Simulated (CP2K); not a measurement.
# TiTe under changes of volume

One of the cells (20.463 Å³/atom); the others are scaled copies at fixed shape and fractional positions:

```xyz
4
Lattice="3.8420 0.0000 0.0000 -1.9210 3.3273 0.0000 0.0000 0.0000 6.4030" Properties=species:S:1:pos:R:3 pbc="T T T"
Te    1.9210    1.1091    4.8022
Te    0.0000    2.2182    1.6007
Ti    0.0000    0.0000    3.2015
Ti    0.0000    0.0000    0.0000
```

| Quantity | Value |
| --- | --- |
| Program | CP2K 2026.2 |
| Functional | PBE |
| Potentials or basis | POTENTIAL_UZH Te GTH-PBE-q6, Ti GTH-PBE-q12; TZVP-MOLOPT-PBE-GTH basis |
| Density cutoff | 6123 eV |
| k mesh | 8 × 8 × 4 |
| Occupations | fermi-dirac, width 0.05 eV |
| Spin | no spin polarisation |

| volume (Å³/atom) | energy over the lowest point (meV/atom) | pressure (GPa) |
| --- | --- | --- |
| 19.235 | 145.00 | 17.8 |
| 19.644 | ? | ? |
| 20.054 | 70.31 | 11.7 |
| 20.463 | 43.85 | 9.1 |
| 20.872 | 23.69 | 6.8 |
| 21.281 | 9.26 | 4.7 |
| 21.691 | 0.00 | 2.8 |

**Question.** What does the run at 19.644 Å³/atom give?

**Answer.** Energy over the lowest point 103.78 meV/atom; pressure 14.6 GPa.

Worked out: A Birch-Murnaghan fit of order 3 (a polynomial in V^(-2/3)) to the other rows has its minimum at 22.33 Å³/atom, just outside them, with B0 = V·E''(V) = 87 GPa and B' = 4.2 at fixed shape and positions, which overstates the stiffness. It gives 103.84 meV/atom at 19.644 Å³/atom, against the run's 103.78, and -dE/dV = 14.6 GPa, against 14.6.

Energies are extrapolated to zero smearing.

Caveats: with these potentials and basis sets, volumes of gold and of layered tellurides can stand 1.5 % and more from those of plane-wave programs; the basis of atomic orbitals isn't converged, which shifts pressures, moduli and gaps.

Timing: 7 timed runs behind this (PBE single point; inputs of 4 atoms) took 72 s to 1.9 min of wall time each (median 99 s), on one thread of Intel Xeon at 2.7 GHz. Launch command: `OMP_NUM_THREADS=1 cp2k.psmp -i tite_eos.inp -o tite_eos.out`. The hosts were shared, so the times are rough.
